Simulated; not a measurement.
Runs of the program on Y. The structure is cubic, space group Fm-3m (No. 225). Conventional cell: a = 5.104 Å, b = 5.104 Å, c = 5.104 Å, α = 90.00°, β = 90.00°, γ = 90.00°. Y (site symmetry m-3m) is surrounded by 12 Y at 3.61 Å. This isn't the form of Y at room conditions, which is hcp.

```tsv
task	level	spin	cell	k mesh	points for each segment of the path	gap on the mesh (eV)	pressure (GPa)	relaxed volume (Å³/atom)
band structure	PBE	off	as given	7 × 7 × 7	14	none	-1.0	-
relaxation of cell and atoms	PBE	SOC, no magnetisation	relaxed	7 × 7 × 7	-	none	0.0	(a)
relaxation of cell and atoms	RPBE+D3(BJ)	off	relaxed	9 × 9 × 9	-	none	0.0	21.89
relaxation of cell and atoms	RPBE+D4	off	relaxed	9 × 9 × 9	-	none	0.0	32.28
band structure	PBE	SOC, no magnetisation	as given	7 × 7 × 7	14	none	-1.0	-
relaxation of cell and atoms	PBE	off	relaxed	7 × 7 × 7	-	none	0.0	32.41
```

Alike in all rows: potentials or basis built-in PAW; cutoff (eV) 420; smearing fermi-dirac 0.05 eV.

Task: Estimate the missing entries.

Result: (a) 32.40.

Caveats: the plane-wave basis is chosen anew once the cell has moved, so the energies of steps on either side of that aren't comparable (some runs); pairwise dispersion overbinds metals, which lowers pressure and volume (some runs); the PAW data sets come from PBE, with cores solved anew for the run's functional, which leaves a small shift of forces and pressure (some runs); the volume moved by over 15 % (some runs).

A k mesh can miss the band edges, and rows without SOC leave out spin-orbit coupling on Y.

A gap of «none» marks a metal or a gap under the smearing width.

Wall times: PBE band structure, 0.93 s; PBE cell relaxation, 1.3 s; RPBE+D4 cell relaxation, 2 s; RPBE+D3(BJ) cell relaxation, 3.5 s; PBE band structure with spin-orbit coupling, 4.5 s; PBE cell relaxation with spin-orbit coupling, 5.2 s. They ran on 2 threads of Arm Neoverse V1. The times give a sense of scale, and aren't a controlled comparison. The hosts were shared, and the program was a development build.
